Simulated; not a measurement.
Ti$_{2}$Pd: a run of the program with trial settings.

```yaml
crystal:
  lattice:
    - [-1.545, 1.545, 5.027]
    - [1.545, -1.545, 5.027]
    - [1.545, 1.545, -5.027]
  atoms:
    - { symbol: Ti, position: [0.34, 0.34, 0.0] }
    - { symbol: Ti, position: [0.66, 0.66, 0.0] }
    - { symbol: Pd, position: [0.0, 0.0, 0.0] }
basis:
  ecutwfc: 200
kpoints:
  mp_grid: { grid: [6, 6, 6] }
hamiltonian:
  xc: pbe
  pseudopotentials: { kind: nc }
scf:
  occupations: { method: gaussian, width: 0.1 }
output:
  forces: true
  stress: true
  eigenvalues: true
```

Command:

```bash
dft run input.yaml --threads 1 --pin off --max-ram 1331MiB --backend cpu --events-out ev --progress --plain --runs-dir out
```

Output, shortened (HF is the Harris–Foulkes energy, dr2 the density residual in eV):

```text
Warning: basis.ecutwfc = 200 eV is below the records' recommended 1155 eV, and the density's cutoff is lower with it unless basis.ecutrho_ratio is high enough to keep the records' density cutoff: compare with a run at a higher cutoff
basis.fft_grid_basis auto: the FFT boxes are laid along the combinations [[1, 0, 1], [0, 1, 1], [0, 0, 1]] of the cell's own vectors, 3.090, 3.090 and 5.481 Å long. The dense box has 15×15×27 points. Along the cell's own vectors, as sized, it would have 27×27×27, 3.24 times as many. Of the 16 symmetry operations that the crystal satisfies within crystal.symmetry.tolerance (time reversal apart …
Pseudopotential: Ti, nc, valence charge 12, recommended cutoff 1155 eV (normal)
Pseudopotential: Pd, nc, valence charge 18, recommended cutoff 1115.666836 eV (normal)
Crystal: 3 atoms, lattice volume = 47.998 Å³
Basis set: ecut = 200 eV, 311 PW (Γ), FFT grids on a1+a3, a2+a3, a3, exchange–correlation on 30×30×54 points (8 copies of the dense FFT grid, shifted against one another)
Bands: 26, of which v1, the nominal top of the filled ones, is band 21 counted from 1 (20 counted from 0)
Symmetry: 16 space group operations
Space group: I4/mmm (ITA 139), of the structure as read, at distance tolerance 3.6e-5 Å
k-points: 30 of 216
Initial density: superposition of atomic densities
SCF iter   1: HF=-6749.267500 eV  Δρ=8.25e-1  dr2=3.81e2
SCF iter   2: HF=-6655.677787 eV  Δρ=3.98e-1  dr2=5.06e1
SCF iter   3: HF=-6634.279954 eV  Δρ=1.14e-1  dr2=4.35e0
SCF iter   4: HF=-6632.267539 eV  Δρ=2.58e-2  dr2=3.15e-1
   ...
SCF iter   8: HF=-6632.173400 eV  Δρ=1.12e-4  dr2=5.80e-6
SCF iter   9: HF=-6632.173399 eV  Δρ=3.94e-5  dr2=2.52e-7
SCF iter  10: F=-6632.173399 eV  HF=-6632.173399 eV  Δρ=1.48e-5  dr2=3.82e-8
SCF 1 converged in 10 iterations: F = -6632.173399 eV  dr2 = 3.82e-8
SCF converged after 10 iterations
Free energy (F): -6632.173399 eV
E sigma→0 (E₀):  -6632.171171 eV
Entropy (-TS):   -0.004456 eV (-1.485 meV/atom)
Fermi energy:    20.040589 eV
--- Forces (eV/Å), atoms counted from 1 ---
  atom   1  Ti     0.00000000    -0.00000000    -0.34882443
  atom   2  Ti     0.00000000    -0.00000000     0.34882443
  atom   3  Pd     0.00000000     0.00000000     0.00000000
--- Stress (GPa, compression-positive) ---
       30.430352      -0.000000      -0.000000
       -0.000000      30.430352      -0.000000
       -0.000000      -0.000000      10.128841
  P = ⅓ Tr σ = 23.6632 GPa (236.632 kbar)
```

The inputs are trials, many of them unsound on purpose. Their numbers show the effect of the settings and aren't properties of the material.

Cost: of two timed runs behind this (PBE single point; inputs of 3 atoms), the shorter needed 2.9 s of wall time and the longer 4 s, on one thread (processor not recorded). The program was a development build.
